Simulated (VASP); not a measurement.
# Fe3Si (Fm-3m) in VASP: notebook, part 2 of 2

VASP 6.6.1. Earlier steps stand in the parts before.

## 3. Relaxation of cell and atoms, PBEsol, collinear spin, ferromagnetic start

This run uses another cell than the first one, of 10.58 Å³/atom, 0.936 times its volume.

Input file INCAR:

```
PREC     = Accurate       # precision mode
ENCUT    = 520            # plane-wave cutoff, eV
EDIFF    = 1E-7           # SCF threshold, eV
ISMEAR   = 0              # smearing method
SIGMA    = 1.0            # smearing width, eV
LREAL    = False          # projectors in reciprocal space
LASPH    = True           # aspherical terms in the spheres
NELM     = 100            # most SCF steps
ALGO     = Normal         # electronic algorithm
ISIF     = 3              # what is computed and relaxed
LWAVE    = False          # write WAVECAR
LCHARG   = False          # write CHGCAR
ISPIN    = 2              # spin polarisation
MAGMOM   = 2.5 2.5 2.5 0  # initial moments
LORBIT   = 11             # projections on sites
LMAXMIX  = 4              # l up to which the mixer works
GGA      = PS             # functional
IBRION   = 2              # ionic algorithm
NSW      = 80             # ionic steps
EDIFFG   = -0.002         # ionic threshold
```

Input file KPOINTS:

```
Automatic mesh
0
Gamma
  14 14 14
```

Input file POSCAR:

```
Fe3Si                                   
1.0
   -0.0000000000      2.7661117767      2.7661117767
    2.7661117767     -0.0000000000      2.7661117767
    2.7661117767      2.7661117767     -0.0000000000
  Fe              Si            
     3     1
Direct
     0.5000000000000000    0.5000000000000000    0.5000000000000000
     0.2500000000000000    0.2500000000000000    0.2500000000000000
     0.7500000000000000    0.7500000000000000    0.7500000000000000
     0.0000000000000000    0.0000000000000000    1.0000000000000000
```

Potentials or basis: VASP PAW PBE potentials, release 64 (Fe, Si).

Started as:

```bash
> cat potpaw_PBE.64/Fe/POTCAR potpaw_PBE.64/Si/POTCAR > POTCAR
> mpirun -np 1 vasp_std > vasp.out
```

OUTCAR:

```text
PREC = Accurate
   ENCUT = 520
   EDIFF = 1E-7
   ISMEAR = 0
   LREAL = False
   LASPH = True
   NELM = 100
   ISIF = 3
   ISPIN = 2
   LORBIT = 11
   GGA = PS
   IBRION = 2
   NSW = 80
   EDIFFG = -0.002

 ion  position               nearest neighbor table
   1  0.500  0.500  0.500-   2 2.40   2 2.40   2 2.40   3 2.40   3 2.40   3 2.40   3 2.40   2 2.40
                             4 2.77   4 2.77   4 2.77   4 2.77   4 2.77   4 2.77
   2  0.250  0.250  0.250-   4 2.40   4 2.40   4 2.40   1 2.40   1 2.40   1 2.40   4 2.40   1 2.40
                             3 2.77   3 2.77   3 2.77   3 2.77   3 2.77   3 2.77
   3  0.750  0.750  0.750-   1 2.40   1 2.40   1 2.40   4 2.40   4 2.40   4 2.40   4 2.40   1 2.40
                             2 2.77   2 2.77   2 2.77   2 2.77   2 2.77   2 2.77
   4  0.000  0.000  0.000-   3 2.40   3 2.40   3 2.40   2 2.40   2 2.40   2 2.40   3 2.40   2 2.40
                             1 2.77   1 2.77   1 2.77   1 2.77   1 2.77   1 2.77

  LATTYP: Found a face centered cubic cell.
 ALAT       =     5.5322235534

  Lattice vectors:

[... 296 lines left out ...]
  band No.  band energies     occupation
      1      -3.3644      1.00000
      2       3.9465      1.00000
      3       3.9465      1.00000
      4       4.0481      1.00000
      5       4.0481      1.00000
      6       4.0481      1.00000
[... 589 lines left out ...]
     21      14.8414      0.00000
     22      14.9633      0.00000

 [... further k-points ...]

 spin component 2

 k-point     1 :       0.0000    0.0000    0.0000
  band No.  band energies     occupation
      1      -3.3048      1.00000
      2       4.3212      1.00000
      3       4.3212      1.00000
      4       4.3212      1.00000
      5       4.8151      1.00000
      6       4.8151      1.00000
[... 622 lines left out ...]
  FREE ENERGIE OF THE ION-ELECTRON SYSTEM (eV)
  ---------------------------------------------------
  free  energy   TOTEN  =       -35.0667365228 eV

  energy  without entropy=      -32.6930763580  energy(sigma->0) =      -33.87990644

 reached required accuracy - stopping structural energy minimisation

 total charge

# of ion       s       p       d       tot
------------------------------------------
    1        0.499   0.604   6.332   7.435
    2        0.465   0.623   6.491   7.579
    3        0.465   0.623   6.491   7.579
    4        0.717   0.913   0.000   1.630
--------------------------------------------------
tot          2.145   2.763  19.315  24.223

 magnetization (x)

# of ion       s       p       d       tot
------------------------------------------
    1        0.002  -0.001   1.794   1.795
    2       -0.004  -0.014   0.621   0.602
    3       -0.004  -0.014   0.621   0.602
    4        0.006  -0.015   0.000  -0.010
--------------------------------------------------
tot         -0.001  -0.044   3.035   2.990
```

CONTCAR:

```text
Fe3Si
   1.00000000000000
     0.0000000000000000    2.7662000125208026    2.7662000125208026
     2.7662000125208026    0.0000000000000000    2.7662000125208026
     2.7662000125208026    2.7662000125208026   -0.0000000000000000
  Fe              Si
     3     1
Direct
     0.5000000000000000    0.5000000000000000    0.5000000000000000
     0.2500000000000000    0.2500000000000000    0.2500000000000000
     0.7500000000000000    0.7500000000000000    0.7500000000000000
     0.0000000000000000    0.0000000000000000    0.0000000000000000

  0.00000000E+00  0.00000000E+00  0.00000000E+00
  0.00000000E+00  0.00000000E+00  0.00000000E+00
  0.00000000E+00  0.00000000E+00  0.00000000E+00
  0.00000000E+00  0.00000000E+00  0.00000000E+00
```

It took 8.7 min on 1 thread of Intel Xeon Platinum 8259CL at 2.50GHz (Skylake/Cascade Lake), shared host; peak memory 0.29 GiB.

What came out:

```yaml
Free_energy: -35.0667 eV
Energy_gained_by_relaxing: 0.0 meV/atom
Ionic_steps: 3
Pressure_after_relaxing: 0.0 GPa
Band_gap_on_the_k_mesh: none (metal or under the smearing width)
Net_moment: 3.01 μB per cell
Site_moments: Fe +1.79, +0.60; Si -0.01 μB
Valence_electrons_inside_the_program's_atomic_spheres: Fe 7.43, 7.58; Si 1.63
```

Final structure:
```xyz
4
Lattice="0.0000 2.7662 2.7662 2.7662 0.0000 2.7662 2.7662 2.7662 0.0000" Properties=species:S:1:pos:R:3 pbc="T T T"
Fe    2.7662    2.7662    2.7662
Fe    1.3831    1.3831    1.3831
Fe    4.1493    4.1493    4.1493
Si    0.0000    0.0000    0.0000
```

Levels at points of the mesh, in eV from the Fermi level:
Spin up:
```
           k point  band 13  band 14  band 15  band 16  band 17  band 18  band 19  band 20
(0.00, 0.00, 0.00)    -0.55    -0.55    -0.03    -0.03     4.08     4.43     4.43     4.43
(0.50, 0.00, 0.00)    -0.91    -0.91    -0.48    -0.48    -0.12     3.96     3.96     4.36
(0.50, 0.50, 0.00)    -1.29    -0.74    -0.59    -0.19    -0.19    -0.08     0.46     4.42
```
Spin down:
```
           k point  band 9  band 10  band 11  band 12  band 13  band 14  band 15  band 16
(0.00, 0.00, 0.00)   -2.05     0.00     0.00     0.00     0.77     0.77     0.91     0.91
(0.50, 0.00, 0.00)   -2.11    -1.23    -1.18    -1.18     0.54     0.54     0.79     0.79
(0.50, 0.50, 0.00)   -2.15    -0.88    -0.88    -0.61    -0.05     0.42     0.72     0.75
```

Caveat: the PAW data sets were made with another functional, which shifts forces and pressure a little.
